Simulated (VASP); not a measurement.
# NiSe (P6_3/mmc) in VASP: a series of runs

One crystal, NiSe, is run at these levels: LDA+U; tasks: single point.

All numbers are computed with VASP 6.6.1; they aren't measurements. Logs are shortened: lines on timing, memory, paths and dates and some standing lists are left out, and cuts for length are marked.

**1. The structure**

It takes space group P6_3/mmc (No. 194, hexagonal). The conventional cell has a = 3.661 Å, b = 3.661 Å, c = 5.356 Å, α = 90.00°, β = 90.00°, γ = 120.00°. Around Ni (site symmetry -3m) lie 6 Se at 2.50 Å and 2 Ni at 2.68 Å. Around Se (site symmetry -6m2) lie 6 Ni at 2.50 Å.

**2. Single point, LDA+U, collinear spin, typed start**

Input file INCAR:

```
PREC = Accurate ; ENCUT = 520
EDIFF = 1E-6 ; ISMEAR = 0
SIGMA = 0.05 ; LREAL = F
LASPH = T ; NELM = 150
ALGO = Normal ; ISIF = 2
LWAVE = F ; LCHARG = F
ISPIN = 2 ; MAGMOM = 2 -2 0 0
LORBIT = 11 ; LMAXMIX = 4
LDAU = T ; LDAUTYPE = 2
LDAUL = 2 -1 ; LDAUU = 2 0
LDAUJ = 0 0 ; LDAUPRINT = 1
GGA = CA ; NBANDS = 28
```

Input file KPOINTS:

```
Automatic mesh
0
Gamma
  6 6 4
```

Input file POSCAR:

```
NiSe
1.0
    3.6613011600      0.0000000000      0.0000000000
   -1.8306505800      3.1707798200      0.0000000000
    0.0000000000      0.0000000000      5.3562009500
Ni Se
2 2
Direct
    0.0000000000      0.0000000000      0.0000000000
    0.0000000000      0.0000000000      0.5000000000
    0.3333333333      0.6666666667      0.2500000000
    0.6666666667      0.3333333333      0.7500000000
```

Potentials or basis: VASP PAW LDA potentials, release 64 (Ni, Se).

The run is started by

```sh
> cat potpaw_LDA.64/Ni/POTCAR potpaw_LDA.64/Se/POTCAR > POTCAR
> mpirun -np 1 vasp_std > vasp.out
```

OUTCAR:

```text
PREC = Accurate
   ENCUT = 520
   EDIFF = 1E-6
   ISMEAR = 0
   LREAL = F
   LASPH = T
   NELM = 150
   ISIF = 2
   ISPIN = 2
   LORBIT = 11
   GGA = CA

 ion  position               nearest neighbor table
   1  0.000  0.000  0.000-   3 2.50   4 2.50   4 2.50   3 2.50   4 2.50   3 2.50   2 2.68   2 2.68

   2  0.000  0.000  0.500-   3 2.50   4 2.50   4 2.50   3 2.50   4 2.50   3 2.50   1 2.68   1 2.68

   3  0.333  0.667  0.250-   1 2.50   2 2.50   1 2.50   2 2.50   1 2.50   2 2.50
   4  0.667  0.333  0.750-   1 2.50   2 2.50   1 2.50   2 2.50   1 2.50   2 2.50

  LATTYP: Found a hexagonal cell.
 ALAT       =     3.6613011600
 C/A-ratio  =     1.4629228015

  Lattice vectors:

 A1 = (   3.6613011600,   0.0000000000,   0.0000000000)
 A2 = (  -1.8306505800,   3.1707798200,   0.0000000000)
 A3 = (   0.0000000000,   0.0000000000,   5.3562009500)

Analysis of symmetry for initial positions (statically):
=====================================================================
 Subroutine PRICEL returns:
 Original cell was already a primitive cell.

 Routine SETGRP: Setting up the symmetry group for a
 hexagonal supercell.

 Subroutine GETGRP returns: Found 24 space group operations
 (whereof 12 operations were pure point group operations)
 out of a pool of 24 trial point group operations.

The static configuration has the point symmetry D_3d.
 The point group associated with its full space group is D_6h.

Analysis of symmetry for dynamics (positions and initial velocities):
=====================================================================
 Subroutine PRICEL returns:
 Original cell was already a primitive cell.

 Routine SETGRP: Setting up the symmetry group for a
 hexagonal supercell.

 Subroutine GETGRP returns: Found 24 space group operations
 (whereof 12 operations were pure point group operations)
 out of a pool of 24 trial point group operations.

The dynamic configuration has the point symmetry D_3d.
 The point group associated with its full space group is D_6h.

Analysis of structural, dynamic, and magnetic symmetry:
=====================================================================
 Subroutine PRICEL returns:
 Original cell was already a primitive cell.

 Routine SETGRP: Setting up the symmetry group for a
 hexagonal supercell.

 Subroutine GETGRP returns: Found 24 space group operations
 (whereof 12 operations were pure point group operations)
 out of a pool of 24 trial point group operations.

The overall configuration has the point symmetry D_3d.
 The point group associated with its full space group is D_6h.

 Subroutine INISYM returns: Found 24 space group operations
 (whereof 12 operations are pure point group operations),
 and found     1 'primitive' translations

----------------------------------------------------------------------------------------

                                     Primitive cell

  volume of cell :      62.1811

  direct lattice vectors                    reciprocal lattice vectors
     3.661301160  0.000000000  0.000000000     0.273126945  0.157689915  0.000000000
    -1.830650580  3.170779820  0.000000000     0.000000000  0.315379830  0.000000000
     0.000000000  0.000000000  5.356200950     0.000000000  0.000000000  0.186699493

  length of vectors
     3.661301160  3.661301164  5.356200950     0.315379830  0.315379830  0.186699493

[... 149 lines left out ...]
  o =  0.8473  v = -0.6594  0.0000 -0.0000  0.7518  0.0000  0.0000  0.0000  0.0000  0.0000  0.0000      0.0000  0.0000  0.0000  0.0000  0.0000  0.0000  0.0000  0.0000  0.0000  0.0000
  o =  0.8473  v =  0.0000  0.7518  0.0000  0.0000 -0.6594  0.0000  0.0000  0.0000  0.0000  0.0000      0.0000  0.0000  0.0000  0.0000  0.0000  0.0000  0.0000  0.0000  0.0000  0.0000
  o =  0.9059  v =  0.0000  0.0000  0.0000  0.0000  0.0000  0.0000 -0.0000  1.0000  0.0000 -0.0000      0.0000  0.0000  0.0000  0.0000  0.0000  0.0000  0.0000  0.0000  0.0000  0.0000
  o =  0.9134  v =  0.0000 -0.0000  1.0000  0.0000 -0.0000  0.0000  0.0000  0.0000  0.0000  0.0000      0.0000  0.0000  0.0000  0.0000  0.0000  0.0000  0.0000  0.0000  0.0000  0.0000
  o =  0.9205  v =  0.0000  0.0000  0.0000  0.0000  0.0000 -0.7993  0.0000  0.0000 -0.6009 -0.0000      0.0000  0.0000  0.0000  0.0000  0.0000  0.0000  0.0000  0.0000  0.0000  0.0000
  o =  0.9205  v =  0.0000  0.0000  0.0000  0.0000  0.0000  0.0000  0.6009  0.0000 -0.0000  0.7993      0.0000  0.0000  0.0000  0.0000  0.0000  0.0000  0.0000  0.0000  0.0000  0.0000
  o =  0.9217  v = -0.7518  0.0000  0.0000 -0.6594 -0.0000  0.0000  0.0000  0.0000  0.0000  0.0000      0.0000  0.0000  0.0000  0.0000  0.0000  0.0000  0.0000  0.0000  0.0000  0.0000
  o =  0.9217  v =  0.0000  0.6594  0.0000 -0.0000  0.7518  0.0000  0.0000  0.0000  0.0000  0.0000      0.0000  0.0000  0.0000  0.0000  0.0000  0.0000  0.0000  0.0000  0.0000  0.0000

atom =   2  type =  1  l = 2

 onsite density matrix

spin component  1

  0.8326  0.0000 -0.0000 -0.1168  0.0000
  0.0000  0.7651 -0.0000  0.0000 -0.1168
 -0.0000 -0.0000  0.9059 -0.0000  0.0000
 -0.1168  0.0000 -0.0000  0.7651 -0.0000
  0.0000 -0.1168  0.0000 -0.0000  0.8326

spin component  2

  0.8894  0.0000  0.0000 -0.0369  0.0000
  0.0000  0.8797 -0.0000  0.0000 -0.0369
  0.0000 -0.0000  0.9134 -0.0000  0.0000
 -0.0369  0.0000 -0.0000  0.8797  0.0000
  0.0000 -0.0369  0.0000  0.0000  0.8894

 occupancies and eigenvectors

  o =  0.6773  v =  0.6009 -0.0000  0.0000  0.7993 -0.0000  0.0000  0.0000  0.0000  0.0000  0.0000      0.0000  0.0000  0.0000  0.0000  0.0000  0.0000  0.0000  0.0000  0.0000  0.0000
  o =  0.6773  v = -0.0000 -0.7993  0.0000 -0.0000 -0.6009  0.0000  0.0000  0.0000  0.0000  0.0000      0.0000  0.0000  0.0000  0.0000  0.0000  0.0000  0.0000  0.0000  0.0000  0.0000
  o =  0.8473  v =  0.0000  0.0000  0.0000  0.0000  0.0000 -0.6594  0.0000  0.0000 -0.7518  0.0000      0.0000  0.0000  0.0000  0.0000  0.0000  0.0000  0.0000  0.0000  0.0000  0.0000
  o =  0.8473  v =  0.0000  0.0000  0.0000  0.0000  0.0000  0.0000  0.7518 -0.0000  0.0000  0.6594      0.0000  0.0000  0.0000  0.0000  0.0000  0.0000  0.0000  0.0000  0.0000  0.0000
  o =  0.9059  v =  0.0000  0.0000  1.0000 -0.0000 -0.0000  0.0000  0.0000  0.0000  0.0000  0.0000      0.0000  0.0000  0.0000  0.0000  0.0000  0.0000  0.0000  0.0000  0.0000  0.0000
  o =  0.9134  v =  0.0000  0.0000  0.0000  0.0000  0.0000  0.0000 -0.0000 -1.0000  0.0000  0.0000      0.0000  0.0000  0.0000  0.0000  0.0000  0.0000  0.0000  0.0000  0.0000  0.0000
  o =  0.9205  v =  0.7993  0.0000 -0.0000 -0.6009 -0.0000  0.0000  0.0000  0.0000  0.0000  0.0000      0.0000  0.0000  0.0000  0.0000  0.0000  0.0000  0.0000  0.0000  0.0000  0.0000
  o =  0.9205  v = -0.0000  0.6009 -0.0000  0.0000 -0.7993  0.0000  0.0000  0.0000  0.0000  0.0000      0.0000  0.0000  0.0000  0.0000  0.0000  0.0000  0.0000  0.0000  0.0000  0.0000
  o =  0.9217  v =  0.0000  0.0000  0.0000  0.0000  0.0000 -0.7518  0.0000 -0.0000  0.6594 -0.0000      0.0000  0.0000  0.0000  0.0000  0.0000  0.0000  0.0000  0.0000  0.0000  0.0000
  o =  0.9217  v =  0.0000  0.0000  0.0000  0.0000  0.0000  0.0000 -0.6594  0.0000  0.0000  0.7518      0.0000  0.0000  0.0000  0.0000  0.0000  0.0000  0.0000  0.0000  0.0000  0.0000

 number of electron      31.9999999 magnetization      -0.0000000

 Free energy of the ion-electron system (eV)
  ---------------------------------------------------
  ext. energy  EPLUGINS =         0.00000000
  ---------------------------------------------------
  free energy    TOTEN  =       -20.14128560 eV

  energy without entropy =      -20.13885644  energy(sigma->0) =      -20.14007102

 E-fermi :   7.0696     XC(G=0): -11.6637

 val. band max:        7.0437976527   @ k =   0.1667  -0.0000   0.5000
 cond. band min:       7.1193757686   @ k =   0.3333  -0.0000   0.5000
 fundamental gap:      0.0755781159
 Fermi energy:         7.0696400112

 spin component 1

 k-point     1 :       0.0000    0.0000    0.0000
  band No.  band energies     occupation
      1      -8.3826      1.00000
      2      -6.1450      1.00000
      3      -0.0294      1.00000
      4       2.5716      1.00000
      5       2.5716      1.00000
      6       3.8573      1.00000
[... 640 lines left out ...]
     27      19.0034      0.00000
     28      19.0034      0.00000
 Fermi energy:         7.0696400112

 spin component 2

 k-point     1 :       0.0000    0.0000    0.0000
  band No.  band energies     occupation
      1      -8.3826      1.00000
      2      -6.1450      1.00000
      3      -0.0294      1.00000
      4       2.5716      1.00000
      5       2.5716      1.00000
      6       3.8573      1.00000
[... 640 lines left out ...]
     27      19.0034      0.00000
     28      19.0034      0.00000

------------------------ aborting loop because EDIFF is reached ----------------------------------------

  FORCE on cell =-STRESS in cart. coord.  units (eV):
  Direction    XX          YY          ZZ          XY          YZ          ZX
  --------------------------------------------------------------------------------------
  -------------------------------------------------------------------------------------
  Total       -3.7425159     -3.7425159     -4.9964512      0.0000000      0.0000000      0.0000000
  in kB      -96.4308151    -96.4308153   -128.7400979      0.0000000      0.0000000      0.0000000
  external PRESSURE =    -107.2005761 kB  Pullay stress =       0.0000000 kB

 VOLUME and BASIS-vectors are now :
 -----------------------------------------------------------------------------
  energy-cutoff  :      520.00
  volume of cell :       62.18
      direct lattice vectors                 reciprocal lattice vectors
     3.661301160  0.000000000  0.000000000     0.273126945  0.157689915  0.000000000
    -1.830650580  3.170779820  0.000000000     0.000000000  0.315379830  0.000000000
     0.000000000  0.000000000  5.356200950     0.000000000  0.000000000  0.186699493

 POSITION                                       TOTAL-FORCE (eV/Angst)
 -----------------------------------------------------------------------------------
      0.00000      0.00000      0.00000        -0.000000      0.000000     -0.000000
      0.00000      0.00000      2.67810        -0.000000      0.000000     -0.000000
     -0.00000      2.11385      1.33905        -0.000000      0.000000     -0.000000
      1.83065      1.05693      4.01715         0.000000     -0.000000      0.000000
 -----------------------------------------------------------------------------------
    total drift:                               -0.000000      0.000000     -0.000000

  FREE ENERGIE OF THE ION-ELECTRON SYSTEM (eV)
  ---------------------------------------------------
  free  energy   TOTEN  =       -20.1412856020 eV

  energy  without entropy=      -20.1388564354  energy(sigma->0) =      -20.14007102

 total charge

# of ion       s       p       d       tot
------------------------------------------
    1        0.377   0.405   8.524   9.307
    2        0.377   0.405   8.524   9.307
    3        1.479   2.240   0.071   3.791
    4        1.479   2.240   0.071   3.791
--------------------------------------------------
tot          3.712   5.292  17.192  26.195

 magnetization (x)

# of ion       s       p       d       tot
------------------------------------------
    1       -0.003  -0.006   0.350   0.342
    2        0.003   0.006  -0.350  -0.342
    3        0.000   0.000   0.000   0.000
    4        0.000   0.000   0.000   0.000
--------------------------------------------------
tot          0.000   0.000   0.000   0.000
```

It took 28 s on 1 thread of Intel Xeon 6975P-C (Granite Rapids), shared host; peak memory 0.19 GiB.

Results:

```
Free energy                                           : -20.1413 eV
Pressure                                              : -10.7 GPa
Band gap on the k mesh                                : none (metal or under the smearing width)
Net moment                                            : 0.00 μB per cell
Site moments                                          : Ni +0.34, -0.34; Se +0.00 μB
Valence electrons inside the program's atomic spheres : Ni 9.31; Se 3.79
```

Stress tensor (GPa, compression positive):
```
 -9.64   0.00   0.00
  0.00  -9.64   0.00
  0.00   0.00 -12.87
```

Levels at points of the mesh, in eV from the Fermi level:
Spin up:
| k point | band 13 | band 14 | band 15 | band 16 | band 17 | band 18 | band 19 | band 20 |
| --- | --- | --- | --- | --- | --- | --- | --- | --- |
| (0.00, 0.00, 0.00) | -1.12 | -1.12 | -0.56 | 0.10 | 1.50 | 1.50 | 3.13 | 3.37 |
| (0.50, 0.00, 0.00) | -1.76 | -1.58 | -1.52 | -0.96 | 0.53 | 1.77 | 4.26 | 4.46 |
| (0.00, 0.00, 0.50) | -1.75 | -1.57 | 0.55 | 0.55 | 0.90 | 0.90 | 4.68 | 4.72 |
| (0.50, 0.00, 0.50) | -1.78 | -1.70 | -0.53 | -0.09 | 0.08 | 0.53 | 3.61 | 3.64 |
Spin down:
```csv
k point,band 14,band 15,band 16,band 17,band 18,band 19
"(0.00, 0.00, 0.00)",-1.12,-0.56,0.10,1.50,1.50,3.13
"(0.50, 0.00, 0.00)",-1.58,-1.52,-0.96,0.53,1.77,4.26
"(0.00, 0.00, 0.50)",-1.57,0.55,0.55,0.90,0.90,4.68
"(0.50, 0.00, 0.50)",-1.70,-0.53,-0.09,0.08,0.53,3.61
```

Eigenvalues of the final occupation matrices:
```csv
site,spin,trace,eigenvalues
site 1 d,1,4.45,0.85 0.85 0.91 0.92 0.92
site 1 d,2,4.10,0.68 0.68 0.91 0.92 0.92
site 2 d,1,4.10,0.68 0.68 0.91 0.92 0.92
site 2 d,2,4.45,0.85 0.85 0.91 0.92 0.92
```

The state reached can hang on the start; a lower one may exist.

**3. Single point, LDA+U, collinear spin, twin_end start**

Input file INCAR:

```
SYSTEM = NiSe
PREC = Accurate
ENCUT = 520
EDIFF = 1E-6
ISMEAR = 0
SIGMA = 0.05
LREAL = .FALSE.
LASPH = .TRUE.
NELM = 150
ALGO = Normal
ISIF = 2
LWAVE = .FALSE.
LCHARG = .FALSE.
ISPIN = 2
MAGMOM = 0.38 -0.38 0 0
LORBIT = 11
LMAXMIX = 4
LDAU = .TRUE.
LDAUTYPE = 2
LDAUL = 2 -1
LDAUU = 2 0
LDAUJ = 0 0
LDAUPRINT = 1
NBANDS = 28
```

Input file KPOINTS:

```
Automatic mesh
0
G
  6 6 4
  0 0 0
```

POSCAR is that of step 2.

Potentials or basis: VASP PAW LDA potentials, release 64 (Ni, Se).

The run is started by

```sh
> cat potpaw_LDA.64/Ni/POTCAR potpaw_LDA.64/Se/POTCAR > POTCAR
> mpirun -np 1 vasp_std > vasp.out
```

OUTCAR:

```text
SYSTEM = NiSe
   PREC = Accurate
   ENCUT = 520
   EDIFF = 1E-6
   ISMEAR = 0
   LREAL = .FALSE.
   LASPH = .TRUE.
   NELM = 150
   ISIF = 2
   ISPIN = 2
   LORBIT = 11

 ion  position               nearest neighbor table
   1  0.000  0.000  0.000-   3 2.50   4 2.50   4 2.50   3 2.50   4 2.50   3 2.50   2 2.68   2 2.68

   2  0.000  0.000  0.500-   3 2.50   4 2.50   4 2.50   3 2.50   4 2.50   3 2.50   1 2.68   1 2.68

   3  0.333  0.667  0.250-   1 2.50   2 2.50   1 2.50   2 2.50   1 2.50   2 2.50
   4  0.667  0.333  0.750-   1 2.50   2 2.50   1 2.50   2 2.50   1 2.50   2 2.50

  LATTYP: Found a hexagonal cell.
 ALAT       =     3.6613011600
 C/A-ratio  =     1.4629228015

  Lattice vectors:

 A1 = (   3.6613011600,   0.0000000000,   0.0000000000)
[... 1598 lines left out ...]
    -1.830650580  3.170779820  0.000000000     0.000000000  0.315379830  0.000000000
     0.000000000  0.000000000  5.356200950     0.000000000  0.000000000  0.186699493

 POSITION                                       TOTAL-FORCE (eV/Angst)
 -----------------------------------------------------------------------------------
      0.00000      0.00000      0.00000        -0.000000      0.000000     -0.000000
      0.00000      0.00000      2.67810        -0.000000      0.000000     -0.000000
     -0.00000      2.11385      1.33905        -0.000000     -0.000000     -0.000000
      1.83065      1.05693      4.01715         0.000000      0.000000      0.000000
 -----------------------------------------------------------------------------------
    total drift:                               -0.000000     -0.000000     -0.000000

  FREE ENERGIE OF THE ION-ELECTRON SYSTEM (eV)
  ---------------------------------------------------
  free  energy   TOTEN  =       -20.1412866894 eV

  energy  without entropy=      -20.1388531057  energy(sigma->0) =      -20.14006990

 total charge

# of ion       s       p       d       tot
------------------------------------------
    1        0.377   0.405   8.524   9.306
    2        0.377   0.405   8.524   9.306
    3        1.479   2.241   0.071   3.791
    4        1.479   2.241   0.071   3.791
--------------------------------------------------
tot          3.712   5.292  17.191  26.195

 magnetization (x)

# of ion       s       p       d       tot
------------------------------------------
    1       -0.002  -0.006   0.349   0.341
    2        0.002   0.006  -0.349  -0.341
    3        0.000   0.000   0.000   0.000
    4        0.000   0.000   0.000   0.000
--------------------------------------------------
tot          0.000   0.000   0.000   0.000
```

stdout:

```text
POSCAR found type information on POSCAR NiSe
 POSCAR found :  2 types and       4 ions
 scaLAPACK will be used
 LDA part: xc-table for (Slater(with rela. corr.)+CA(PZ))
 , standard interpolation
 POSCAR, INCAR and KPOINTS ok, starting setup
 FFT: planning ... GRIDC
 FFT: planning ... GRID_SOFT
 FFT: planning ... GRID
 WAVECAR not read
 entering main loop
```

Wall time 29 s (1 thread of Intel Xeon 6975P-C (Granite Rapids), shared host); peak memory 0.18 GiB.

Results:

* Free energy: -20.1413 eV
* Pressure: -10.8 GPa
* Band gap on the k mesh: none (metal or under the smearing width)
* Net moment: 0.00 μB per cell
* Site moments: Ni +0.34, -0.34; Se +0.00 μB
* Valence electrons inside the program's atomic spheres: Ni 9.31; Se 3.79

Levels at points of the mesh, in eV from the Fermi level:
Spin up:
```csv
k point,band 12,band 13,band 14,band 15,band 16,band 17,band 18,band 19,band 20,band 21
"(0.00, 0.00, 0.00)",-1.53,-1.12,-1.12,-0.56,0.10,1.51,1.51,3.13,3.37,6.56
"(0.50, 0.00, 0.00)",-1.84,-1.76,-1.58,-1.52,-0.96,0.53,1.77,4.26,4.46,5.01
"(0.00, 0.00, 0.50)",-2.07,-1.74,-1.57,0.55,0.55,0.90,0.90,4.68,4.73,6.94
"(0.50, 0.00, 0.50)",-1.94,-1.78,-1.70,-0.53,-0.09,0.08,0.53,3.61,3.64,6.65
```
Spin down:
```
           k point  band 12  band 13  band 14  band 15  band 16  band 17  band 18  band 19  band 20  band 21
(0.00, 0.00, 0.00)    -1.53    -1.12    -1.12    -0.56     0.10     1.51     1.51     3.13     3.37     6.56
(0.50, 0.00, 0.00)    -1.84    -1.76    -1.58    -1.52    -0.96     0.53     1.77     4.26     4.46     5.01
(0.00, 0.00, 0.50)    -2.07    -1.74    -1.57     0.55     0.55     0.90     0.90     4.68     4.73     6.94
(0.50, 0.00, 0.50)    -1.94    -1.78    -1.70    -0.53    -0.09     0.08     0.53     3.61     3.64     6.65
```

Eigenvalues of the final occupation matrices:
```tsv
site	spin	trace	eigenvalues
site 1 d	1	4.45	0.85 0.85 0.91 0.92 0.92
site 1 d	2	4.10	0.68 0.68 0.91 0.92 0.92
site 2 d	1	4.10	0.68 0.68 0.91 0.92 0.92
site 2 d	2	4.45	0.85 0.85 0.91 0.92 0.92
```
